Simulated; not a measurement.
**Al2Au under changes of volume**

One of the cells (18.000 Å³/atom); the others are scaled copies at fixed shape and fractional positions:

```
CELL_PARAMETERS angstrom
0.00000 3.00000 3.00000
3.00000 0.00000 3.00000
3.00000 3.00000 0.00000
ATOMIC_POSITIONS crystal
Au 0.00000 0.00000 0.00000
Al 0.75000 0.75000 0.75000
Al 0.25000 0.25000 0.25000
```

```yaml
Program: an electronic-structure code
Functional: r2SCAN
Potentials_or_basis: all-electron LAPW, scalar-relativistic
Cutoff: 228 eV (chosen from the basis error)
Basis_error_allowed: 0.002 eV/atom
k_mesh: 8 × 8 × 8
Occupations: fermi-dirac, width 0.05 eV
Spin: no spin polarisation
```

```tsv
volume (Å³/atom)	energy over the lowest point (meV/atom)	pressure (GPa)
16.920	31.05	9.2
17.280	?	?
17.640	3.98	3.1
18.000	0.00	0.6
18.360	1.49	-1.7
18.720	7.83	-3.7
19.080	18.45	-5.5
```

**Question.** What does the run at 17.280 Å³/atom give?

**Answer.** Energy over the lowest point 14.08 meV/atom; pressure 6.0 GPa.

Worked out: A Birch-Murnaghan fit of order 3 (a polynomial in V^(-2/3)) to the other rows has its minimum at 18.08 Å³/atom with B0 = V·E''(V) = 119 GPa and B' = 4.9. It gives 14.06 meV/atom at 17.280 Å³/atom, against the run's 14.08, and -dE/dV = 6.0 GPa, against 6.0.

Energies are extrapolated to zero smearing.

The runs don't all hold the same shells in valence.

Run times: 7 timed runs behind this (r2SCAN single point; inputs of 3 atoms) needed 17 to 21 s of wall time each (median 19 s), on 2 threads of AMD EPYC 7571. Launch command: `dft run input.yaml --threads 2 --pin off --max-ram 6144MiB --backend cpu --events-out ev --progress --plain --runs-dir out`. The hosts were shared, and the program was a development build.
